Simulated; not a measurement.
**Computed properties of Sr₂NCl**

```
Sr N Cl
1.0
     1.94655    1.12384    7.03882
    -1.94655    1.12384    7.03882
     0.00000   -2.24768    7.03882
Sr N Cl
2 1 1
Direct
  0.76960 0.76960 0.76960
  0.23040 0.23040 0.23040
  0.50000 0.50000 0.50000
  0.00000 0.00000 0.00000
```

Atom numbers follow the list: Sr1, Sr2, N3, Cl4.

Structure from Materials Project entry mp-23033 (possibly hypothetical), not relaxed further.

Methods: DFT, PBE, all-electron LAPW, scalar-relativistic; DFT, PBE, PAW with the program's default frozen-core files, scalar-relativistic; DFT, PBE, all-electron PAW with datasets made for the crystal, scalar-relativistic.

For LAPW: a Γ-centred 7×7×7 k mesh, Fermi–Dirac smearing of 0.02 eV, basis error target 1 meV/atom, no spin polarisation. PAW takes a cutoff of 420 eV at this cell. The crystal-made all-electron datasets (AE datasets) take a cutoff of 260 eV at this cell. The runs share mesh, smearing and spin set-up. Values come from LAPW unless marked.

Spin–orbit coupling is left out, which moves gradients at and beside heavy atoms by some per cent and at worst by a factor of two.

- Bader charges (from the PAW run): Sr1 +1.39, N3 -1.93, Cl4 -0.85 e
- Löwdin charges (with 0.67 e of the cell spilling out of the atomic basis, so their sizes and signs hang on that basis): Sr1 1.56, N3 -1.74, Cl4 -0.71 e
- Field gradients Vzz (crystal-made datasets): Sr1 2.87 (η = 0.00), N3 0.91 (η = 0.00), Cl4 1.93 (η = 0.00) in 10²¹ V/m²
- Band gap: 1.90 eV, direct at F (0.5, 0, 0.5)
- Pressure at this cell: 7.5 kbar
- Volume per atom: 23.10 Å³

**Question.** Largest force: what does the calculation give?

**Answer.** 0.048 eV/Å on Sr1.

**Question.** Predict this quantity. Stress xx, yy, zz (compression positive).

**Answer.** 0.68, 0.68, 0.89 GPa.

Run times: 3 timed runs behind this (inputs of 4 atoms) needed 22 to 47 s of wall time each, on one thread (processor not recorded). The program was a development build.
